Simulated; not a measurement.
# AlAgTe2: short molecular dynamics at 1800 K

Computed with an electronic-structure code, DFT PBE, scalar-relativistic, plane waves, PAW. Settings: plane waves to 420 eV, k-mesh 2×2×2 (shifted by 0.5, 0.5, 0.5 steps), Fermi–Dirac smearing 0.16 eV. The mesh is coarse. Spin–orbit coupling is left out, which matters for the heavy elements here. No spin polarisation.

16 atoms, starting at 1.06 times the perfect crystal's volume (space group I-42d, the cell as given, not relaxed at this level); Langevin thermostat at 1800 K (friction 0.05 fs⁻¹), fixed cell; 20 steps of 3 fs. The run is short and not equilibrated.

First frame:

```
CELL_PARAMETERS angstrom
3.20974 -3.20974 6.03101
3.20974 -3.20974 -6.03101
6.41948 6.41948 0.00000
ATOMIC_POSITIONS crystal
Al 0.50000 0.50000 0.00000
Al 0.00000 0.00000 0.50000
Al 0.50000 0.00000 0.25000
Al 0.00000 0.50000 0.75000
Ag 0.00000 0.00000 0.00000
Ag 0.50000 0.50000 0.50000
Ag 0.00000 0.50000 0.25000
Ag 0.50000 0.00000 0.75000
Te 0.13000 0.88000 0.25500
Te 0.63000 0.38000 0.75500
Te 0.63000 0.88000 0.49500
Te 0.13000 0.38000 0.99500
Te 0.62000 0.37000 0.24500
Te 0.12000 0.87000 0.74500
Te 0.62000 0.87000 0.00500
Te 0.12000 0.37000 0.50500
```

- Mean temperature over the second half: 1369 K
- Mean pressure over the second half (kinetic part included): 1.8 GPa
- Mean potential energy above the perfect crystal (as given, at volume ratio 1; besides heat the difference comes from the volume, 6 % larger, and the crystal's own forces of up to 0.49 eV/Å and pressure of 3.4 GPa; its own run had another smearing, without effect beside its gap): 47 meV/atom
- Mean-square drift of Ag from first to last step (mean shift of all atoms removed): 0.07 Å²
- Mean-square drift of Al from first to last step (mean shift of all atoms removed): 0.04 Å²
- Mean-square drift of Te from first to last step (mean shift of all atoms removed): 0.04 Å²

Pair distribution functions g(r), second half of the run, up to half the cell's height:

| r (Å) | Ag-Te | Al-Te |
| --- | --- | --- |
| 2.25 | 0.0 | 0.0 |
| 2.35 | 0.0 | 0.8 |
| 2.45 | 0.0 | 2.2 |
| 2.55 | 0.9 | 4.2 |
| 2.65 | 6.9 | 11.4 |
| 2.75 | 5.8 | 4.2 |
| 2.85 | 6.8 | 3.7 |
| 2.95 | 5.2 | 1.3 |
| 3.05 | 0.0 | 0.0 |
| 3.15 | 0.0 | 0.0 |
| 3.25 | 0.0 | 0.0 |
| 3.35 | 0.0 | 0.0 |
| 3.45 | 0.0 | 0.0 |
| 3.55 | 0.0 | 0.0 |

Along the run (potential energy from its first value; pressure with the kinetic part):

```csv
t (fs),T (K),ΔE_pot (meV/atom),P (GPa)
0.0,1688,0.0,1.1
3.0,1640,1.1,1.1
6.0,2038,6.8,1.3
9.0,1762,16.3,1.3
12.0,1594,27.8,1.4
15.0,1338,37.6,1.4
18.0,1080,44.7,1.3
21.0,1478,51.0,1.6
24.0,1694,55.0,1.7
27.0,1900,56.2,1.8
30.0,1680,58.0,1.8
33.0,1771,62.1,1.9
36.0,1570,66.0,1.8
39.0,1553,68.2,1.9
42.0,1563,70.4,1.9
45.0,1228,71.0,1.8
48.0,1005,67.8,1.7
51.0,969,65.1,1.6
54.0,1338,64.9,1.8
57.0,1117,66.9,1.7
60.0,1258,71.8,1.9
```

Cost: 1 run of about 5.9 core-minutes (earlier runs that led there not counted), on Intel Xeon Platinum 8375C (Ice Lake) (shared hosts).